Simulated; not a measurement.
Input, command and steps of a relaxation.

```yaml
crystal:
  lattice:
    - [7.9694379487, -2.7606942871, 0.0]
    - [-1.5938875897, 8.282082861, 0.0]
    - [0.0, 0.0, 14.8712922379]
  atoms:
    - { symbol: W, position: [0.0472790265, 0.2366922345, 0.2272277426] }
    - { symbol: W, position: [0.4749103304, 0.3796492555, 0.2275475595] }
    - { symbol: W, position: [0.3333333333, 0.6666666667, 0.2272662838] }
    - { symbol: W, position: [0.1894132079, 0.9527209735, 0.2272277426] }
    - { symbol: W, position: [0.904738925, 0.5250896696, 0.2275475595] }
    - { symbol: W, position: [0.7633077655, 0.8105867921, 0.2272277426] }
    - { symbol: W, position: [0.6203507445, 0.095261075, 0.2275475595] }
    - { symbol: W, position: [0.2366922345, 0.1894132079, 0.7727722574] }
    - { symbol: W, position: [0.6666666667, 0.3333333333, 0.7727337162] }
    - { symbol: W, position: [0.5250896696, 0.6203507445, 0.7724524405] }
    - { symbol: W, position: [0.3796492555, 0.904738925, 0.7724524405] }
    - { symbol: W, position: [0.095261075, 0.4749103304, 0.7724524405] }
    - { symbol: W, position: [0.9527209735, 0.7633077655, 0.7727722574] }
    - { symbol: W, position: [0.8105867921, 0.0472790265, 0.7727722574] }
    - { symbol: S, position: [0.0474157481, 0.2375727461, 0.6667215956] }
    - { symbol: S, position: [0.4763671855, 0.3813958741, 0.6672028742] }
    - { symbol: S, position: [0.3333333333, 0.6666666667, 0.6672279382] }
    - { symbol: S, position: [0.1901569979, 0.9525842519, 0.6667215956] }
    - { symbol: S, position: [0.9050286886, 0.5236328145, 0.6672028742] }
    - { symbol: S, position: [0.7624272539, 0.8098430021, 0.6667215956] }
    - { symbol: S, position: [0.6186041259, 0.0949713114, 0.6672028742] }
    - { symbol: S, position: [0.2316529225, 0.1853918126, 0.1198211768], spin: 0.143 }
    - { symbol: S, position: [0.6666666667, 0.3333333333, 0.1220000526] }
    - { symbol: S, position: [0.5235136285, 0.6182695162, 0.1217836317] }
    - { symbol: S, position: [0.3817304838, 0.9052441123, 0.1217836317] }
    - { symbol: S, position: [0.0947558877, 0.4764863715, 0.1217836317] }
    - { symbol: S, position: [0.9537388901, 0.7683470775, 0.1198211768], spin: 0.143 }
    - { symbol: S, position: [0.8146081874, 0.0462611099, 0.1198211768], spin: 0.143 }
    - { symbol: S, position: [0.0462611099, 0.2316529225, 0.8801788232], spin: 0.143 }
    - { symbol: S, position: [0.4764863715, 0.3817304838, 0.8782163683] }
    - { symbol: S, position: [0.3333333333, 0.6666666667, 0.8779999474] }
    - { symbol: S, position: [0.1853918126, 0.9537388901, 0.8801788232], spin: 0.143 }
    - { symbol: S, position: [0.9052441123, 0.5235136285, 0.8782163683] }
    - { symbol: S, position: [0.7683470775, 0.8146081874, 0.8801788232], spin: 0.143 }
    - { symbol: S, position: [0.6182695162, 0.0947558877, 0.8782163683] }
    - { symbol: S, position: [0.2375727461, 0.1901569979, 0.3332784044] }
    - { symbol: S, position: [0.6666666667, 0.3333333333, 0.3327720618] }
    - { symbol: S, position: [0.5236328145, 0.6186041259, 0.3327971258] }
    - { symbol: S, position: [0.3813958741, 0.9050286886, 0.3327971258] }
    - { symbol: S, position: [0.0949713114, 0.4763671855, 0.3327971258] }
    - { symbol: S, position: [0.9525842519, 0.7624272539, 0.3332784044] }
    - { symbol: S, position: [0.8098430021, 0.0474157481, 0.3332784044] }
    - { symbol: "N", position: [0.0, 0.0, 0.0], spin: 0.143 }
  host:
    lattice:
      - [3.1877751795, 0.0, 0.0]
      - [-1.5938875897, 2.760694287, 0.0]
      - [0.0, 0.0, 14.8712922379]
    atoms:
      - { symbol: W, position: [0.3333333333, 0.6666666667, 0.25] }
      - { symbol: W, position: [0.6666666667, 0.3333333333, 0.75] }
      - { symbol: S, position: [0.3333333333, 0.6666666667, 0.6443542048] }
      - { symbol: S, position: [0.6666666667, 0.3333333333, 0.1443542048] }
      - { symbol: S, position: [0.3333333333, 0.6666666667, 0.8556457952] }
      - { symbol: S, position: [0.6666666667, 0.3333333333, 0.3556457952] }
total_charge: -2
basis:
  ecutwfc: 420
  xc_grid: 2
kpoints:
  mp_grid: { grid: [2, 2, 2], shift: [0.0, 0.0, 0.0] }
hamiltonian:
  xc: pbe
scf:
  occupations: { method: gaussian, width: 0.01 }
output:
  forces: true
  stress: false
  eigenvalues: true
  populations: true
  charged_corrections:
    defect_position: [0.0, 0.0, 0.0]
    epsilon: [[11.6517, 0.0, 0.0], [0.0, 11.6517, 0.0], [0.0, 0.0, 3.2466]]
  write_density: true
  write_potential: true
  elf: true
  volumetric_format: npy
magnetization:
  spin_polarized: true
relax:
  adjacent_minimum: "off"
  f_tol: 0.025
  max_steps: 45
```

```bash
dft run input.yaml --threads 4 --pin off --max-ram 6144MiB --backend cpu --events-out ev --progress --plain --runs-dir out
```

Theory: DFT PBE, scalar-relativistic, plane waves, PAW.

The cell holds a point defect: N interstitial, charge −2.

Of 4 frames 4 are shown, positions in Å and forces in eV/Å; the SCF threshold varies from step to step.

```xyz
43
Lattice="7.9694 -2.7607 0.0000 -1.5939 8.2821 0.0000 0.0000 0.0000 14.8713" Properties=species:S:1:pos:R:3:forces:R:3 pbc="T T T" step=1 free_energy_over_end_meV_per_atom=0.97
W    -0.0005    1.8298    3.3792   -0.0188   -0.0910    0.0532
W     3.1797    1.8332    3.3839   -0.0321   -0.0091    0.1896
W     1.5939    4.6012    3.3797    0.0000    0.0000    0.0377
W    -0.0090    7.3676    3.3792   -0.0694    0.0618    0.0532
W     6.3733    1.8511    3.3839    0.0082    0.0324    0.1896
W     4.7912    4.6061    3.3792    0.0882    0.0292    0.0532
W     4.7920   -0.9236    3.3839    0.0239   -0.0233    0.1896
W     1.5844    0.9153   11.4921   -0.0882   -0.0292   -0.0532
W     4.7817    0.9202   11.4915    0.0000    0.0000   -0.0377
W     3.1959    3.6882   11.4874    0.0321    0.0091   -0.1896
W     1.5835    6.4450   11.4874   -0.0239    0.0233   -0.1896
W     0.0022    3.6703   11.4874   -0.0082   -0.0324   -0.1896
W     6.3760    3.6916   11.4921    0.0188    0.0910   -0.0532
W     6.3846   -1.8462   11.4921    0.0694   -0.0618   -0.0532
S    -0.0008    1.8367    9.9150   -0.0021    0.0027   -0.0317
S     3.1885    1.8436    9.9222    0.0177    0.0007   -0.0095
S     1.5939    4.6012    9.9225    0.0000    0.0000    0.0273
S    -0.0029    7.3644    9.9150    0.0034    0.0005   -0.0317
S     6.3780    1.8383    9.9222   -0.0083   -0.0156   -0.0095
S     4.7853    4.6024    9.9150   -0.0013   -0.0032   -0.0317
S     4.7786   -0.9212    9.9222   -0.0094    0.0150   -0.0095
S     1.5507    0.8959    1.7819    0.0276    0.0166   -0.1071
S     4.7817    0.9202    1.8143    0.0000    0.0000   -0.1354
S     3.1867    3.6753    1.8111    0.0080   -0.0030   -0.0462
S     1.5993    6.4435    1.8111   -0.0014    0.0084   -0.0462
S    -0.0043    3.6847    1.8111   -0.0066   -0.0054   -0.0462
S     6.3761    3.7305    1.7819    0.0006   -0.0322   -0.1071
S     6.4182   -1.8657    1.7819   -0.0282    0.0156   -0.1071
S    -0.0006    1.7909   13.0894   -0.0006    0.0322    0.1071
S     3.1889    1.8461   13.0602   -0.0080    0.0030    0.0462
S     1.5939    4.6012   13.0570    0.0000    0.0000    0.1354
S    -0.0427    7.3871   13.0894    0.0282   -0.0156    0.1071
S     6.3799    1.8367   13.0602    0.0066    0.0054    0.0462
S     4.8249    4.6255   13.0894   -0.0276   -0.0166    0.1071
S     4.7762   -0.9221   13.0602    0.0014   -0.0084    0.0462
S     1.5902    0.9190    4.9563    0.0013    0.0032    0.0317
S     4.7817    0.9202    4.9488    0.0000    0.0000   -0.0273
S     3.1871    3.6777    4.9491   -0.0177   -0.0007    0.0095
S     1.5970    6.4426    4.9491    0.0094   -0.0150    0.0095
S    -0.0024    3.6831    4.9491    0.0083    0.0156    0.0095
S     6.3763    3.6847    4.9563    0.0021   -0.0027    0.0317
S     6.3784   -1.8430    4.9563   -0.0034   -0.0005    0.0317
N     0.0000    0.0000    0.0000    0.0000    0.0000    0.0000
43
Lattice="7.9694 -2.7607 0.0000 -1.5939 8.2821 0.0000 0.0000 0.0000 14.8713" Properties=species:S:1:pos:R:3:forces:R:3 pbc="T T T" step=2 free_energy_over_end_meV_per_atom=0.46
W    -0.0041    1.8140    3.4388    0.0071    0.1155   -0.0235
W     3.1721    1.8278    3.4580    0.0407    0.0164   -0.0726
W     1.5939    4.6012    3.4403    0.0000    0.0000   -0.0006
W    -0.0208    7.3787    3.4388    0.0965   -0.0639   -0.0235
W     6.3724    1.8603    3.4580   -0.0061   -0.0435   -0.0726
W     4.8067    4.6108    3.4388   -0.1036   -0.0516   -0.0235
W     4.8004   -0.9275    3.4580   -0.0346    0.0270   -0.0726
W     1.5689    0.9106   11.4325    0.1036    0.0516    0.0235
W     4.7817    0.9202   11.4310    0.0000    0.0000    0.0006
W     3.2034    3.6936   11.4132   -0.0407   -0.0164    0.0726
W     1.5751    6.4489   11.4132    0.0346   -0.0270    0.0726
W     0.0031    3.6610   11.4132    0.0061    0.0435    0.0726
W     6.3797    3.7074   11.4325   -0.0071   -0.1155    0.0235
W     6.3964   -1.8573   11.4325   -0.0965    0.0639    0.0235
S    -0.0039    1.8286    9.8411    0.0008    0.0271    0.0418
S     3.1831    1.8372    9.8635    0.0239    0.0111   -0.0224
S     1.5939    4.6012    9.8549    0.0000    0.0000   -0.0150
S    -0.0083    7.3711    9.8411    0.0230   -0.0143    0.0418
S     6.3750    1.8461    9.8635   -0.0023   -0.0263   -0.0224
S     4.7938    4.6037    9.8411   -0.0239   -0.0128    0.0418
S     4.7868   -0.9226    9.8635   -0.0216    0.0152   -0.0224
S     1.5502    0.8990    1.8248    0.0370    0.0174    0.1253
S     4.7817    0.9202    1.8801    0.0000    0.0000    0.0542
S     3.1941    3.6705    1.8779   -0.0309    0.0105    0.0086
S     1.5997    6.4523    1.8779    0.0063   -0.0320    0.0086
S    -0.0122    3.6807    1.8779    0.0246    0.0215    0.0086
S     6.3790    3.7294    1.8248   -0.0035   -0.0407    0.1253
S     6.4158   -1.8677    1.8248   -0.0335    0.0234    0.1253
S    -0.0035    1.7920   13.0465    0.0035    0.0407   -0.1253
S     3.1815    1.8509   12.9934    0.0309   -0.0105   -0.0086
S     1.5939    4.6012   12.9912    0.0000    0.0000   -0.0542
S    -0.0403    7.3891   13.0465    0.0335   -0.0234   -0.1253
S     6.3877    1.8407   12.9934   -0.0246   -0.0215   -0.0086
S     4.8254    4.6224   13.0465   -0.0370   -0.0174   -0.1253
S     4.7758   -0.9309   12.9934   -0.0063    0.0320   -0.0086
S     1.5817    0.9177    5.0302    0.0239    0.0128   -0.0418
S     4.7817    0.9202    5.0163    0.0000    0.0000    0.0150
S     3.1924    3.6842    5.0078   -0.0239   -0.0111    0.0224
S     1.5887    6.4440    5.0078    0.0216   -0.0152    0.0224
S     0.0005    3.6752    5.0078    0.0023    0.0263    0.0224
S     6.3794    3.6928    5.0302   -0.0008   -0.0271   -0.0418
S     6.3839   -1.8497    5.0302   -0.0230    0.0143   -0.0418
N     0.0000    0.0000    0.0000    0.0000    0.0000    0.0000
43
Lattice="7.9694 -2.7607 0.0000 -1.5939 8.2821 0.0000 0.0000 0.0000 14.8713" Properties=species:S:1:pos:R:3:forces:R:3 pbc="T T T" step=3 free_energy_over_end_meV_per_atom=0.06
W    -0.0029    1.8232    3.4752    0.0040    0.0033   -0.0080
W     3.1770    1.8314    3.4909   -0.0159   -0.0091   -0.0417
W     1.5939    4.6012    3.4771    0.0000    0.0000    0.0034
W    -0.0135    7.3730    3.4752    0.0008   -0.0052   -0.0080
W     6.3730    1.8543    3.4909    0.0000    0.0184   -0.0417
W     4.7981    4.6073    3.4752   -0.0049    0.0019   -0.0080
W     4.7949   -0.9250    3.4909    0.0159   -0.0092   -0.0417
W     1.5775    0.9141   11.3961    0.0049   -0.0019    0.0080
W     4.7817    0.9202   11.3942    0.0000    0.0000   -0.0034
W     3.1985    3.6900   11.3804    0.0159    0.0091    0.0417
W     1.5806    6.4464   11.3804   -0.0159    0.0092    0.0417
W     0.0025    3.6671   11.3804    0.0000   -0.0184    0.0417
W     6.3785    3.6982   11.3961   -0.0040   -0.0033    0.0080
W     6.3891   -1.8516   11.3961   -0.0008    0.0052    0.0080
S    -0.0029    1.8336    9.8118    0.0016   -0.0082   -0.0059
S     3.1878    1.8395    9.8239   -0.0111    0.0022   -0.0044
S     1.5939    4.6012    9.8195    0.0000    0.0000   -0.0137
S    -0.0044    7.3678    9.8118   -0.0079    0.0027   -0.0059
S     6.3747    1.8410    9.8239    0.0075    0.0085   -0.0044
S     4.7890    4.6020    9.8118    0.0063    0.0055   -0.0059
S     4.7825   -0.9197    9.8239    0.0037   -0.0108   -0.0044
S     1.5539    0.8999    1.8694    0.0286    0.0155    0.0376
S     4.7817    0.9202    1.9131    0.0000    0.0000    0.0150
S     3.1888    3.6720    1.9099    0.0090    0.0063    0.0078
S     1.6011    6.4469    1.9099   -0.0099    0.0047    0.0078
S    -0.0082    3.6845    1.9099    0.0009   -0.0109    0.0078
S     6.3779    3.7257    1.8694   -0.0009   -0.0325    0.0376
S     6.4131   -1.8649    1.8694   -0.0277    0.0170    0.0376
S    -0.0024    1.7957   13.0019    0.0009    0.0325   -0.0376
S     3.1868    1.8493   12.9613   -0.0090   -0.0063   -0.0078
S     1.5939    4.6012   12.9582    0.0000    0.0000   -0.0150
S    -0.0376    7.3863   13.0019    0.0277   -0.0170   -0.0376
S     6.3837    1.8369   12.9613   -0.0009    0.0109   -0.0078
S     4.8216    4.6215   13.0019   -0.0286   -0.0155   -0.0376
S     4.7745   -0.9255   12.9613    0.0099   -0.0047   -0.0078
S     1.5865    0.9194    5.0595   -0.0063   -0.0055    0.0059
S     4.7817    0.9202    5.0518    0.0000    0.0000    0.0137
S     3.1878    3.6819    5.0474    0.0111   -0.0022    0.0044
S     1.5930    6.4411    5.0474   -0.0037    0.0108    0.0044
S     0.0009    3.6804    5.0474   -0.0075   -0.0085    0.0044
S     6.3785    3.6878    5.0595   -0.0016    0.0082    0.0059
S     6.3800   -1.8464    5.0595    0.0079   -0.0027    0.0059
N     0.0000    0.0000    0.0000    0.0000    0.0000    0.0000
43
Lattice="7.9694 -2.7607 0.0000 -1.5939 8.2821 0.0000 0.0000 0.0000 14.8713" Properties=species:S:1:pos:R:3:forces:R:3 pbc="T T T" step=4 free_energy_over_end_meV_per_atom=0.00
W    -0.0025    1.8236    3.4989   -0.0009   -0.0042   -0.0003
W     3.1774    1.8315    3.5133   -0.0141   -0.0060   -0.0137
W     1.5939    4.6012    3.5014    0.0000    0.0000    0.0061
W    -0.0133    7.3724    3.4989   -0.0032    0.0029   -0.0003
W     6.3730    1.8539    3.5133    0.0019    0.0152   -0.0137
W     4.7975    4.6074    3.4989    0.0041    0.0013   -0.0003
W     4.7946   -0.9248    3.5133    0.0122   -0.0092   -0.0137
W     1.5781    0.9140   11.3723   -0.0041   -0.0013    0.0003
W     4.7817    0.9202   11.3699    0.0000    0.0000   -0.0061
W     3.1982    3.6899   11.3580    0.0141    0.0060    0.0137
W     1.5809    6.4462   11.3580   -0.0122    0.0092    0.0137
W     0.0025    3.6674   11.3580   -0.0019   -0.0152    0.0137
W     6.3780    3.6978   11.3723    0.0009    0.0042    0.0003
W     6.3889   -1.8510   11.3723    0.0032   -0.0029    0.0003
S    -0.0025    1.8336    9.7885   -0.0003   -0.0008   -0.0109
S     3.1870    1.8401    9.8001   -0.0036   -0.0018   -0.0016
S     1.5939    4.6012    9.7962    0.0000    0.0000   -0.0052
S    -0.0046    7.3674    9.7885   -0.0006    0.0007   -0.0109
S     6.3757    1.8413    9.8001    0.0002    0.0040   -0.0016
S     4.7888    4.6024    9.7885    0.0009    0.0001   -0.0109
S     4.7823   -0.9207    9.8001    0.0034   -0.0022   -0.0016
S     1.5567    0.9011    1.8954    0.0106    0.0070    0.0044
S     4.7817    0.9202    1.9362    0.0000    0.0000    0.0000
S     3.1891    3.6732    1.9336    0.0036    0.0038   -0.0015
S     1.5999    6.4467    1.9336   -0.0051    0.0012   -0.0015
S    -0.0074    3.6836    1.9336    0.0015   -0.0050   -0.0015
S     6.3776    3.7227    1.8954    0.0008   -0.0127    0.0044
S     6.4107   -1.8631    1.8954   -0.0114    0.0057    0.0044
S    -0.0020    1.7987   12.9759   -0.0008    0.0127   -0.0044
S     3.1864    1.8482   12.9377   -0.0036   -0.0038    0.0015
S     1.5939    4.6012   12.9351    0.0000    0.0000    0.0000
S    -0.0352    7.3845   12.9759    0.0114   -0.0057   -0.0044
S     6.3829    1.8377   12.9377   -0.0015    0.0050    0.0015
S     4.8188    4.6203   12.9759   -0.0106   -0.0070   -0.0044
S     4.7756   -0.9253   12.9377    0.0051   -0.0012    0.0015
S     1.5867    0.9190    5.0827   -0.0009   -0.0001    0.0109
S     4.7817    0.9202    5.0751    0.0000    0.0000    0.0052
S     3.1886    3.6812    5.0712    0.0036    0.0018    0.0016
S     1.5932    6.4421    5.0712   -0.0034    0.0022    0.0016
S    -0.0001    3.6801    5.0712   -0.0002   -0.0040    0.0016
S     6.3781    3.6877    5.0827    0.0003    0.0008    0.0109
S     6.3802   -1.8461    5.0827    0.0006   -0.0007    0.0109
N     0.0000    0.0000    0.0000    0.0000    0.0000    0.0000
```

It took 3.8 min on 4 threads of Arm Neoverse V2 (shared host), peak memory 4.2 GiB.

Spin-orbit coupling is left out, which matters for the bands of heavy elements.

The relaxation kept the symmetry at the defect while a level is partly filled, so a distortion that splits the level (Jahn–Teller) was held off and may lie lower. The cell is also small for a charged defect.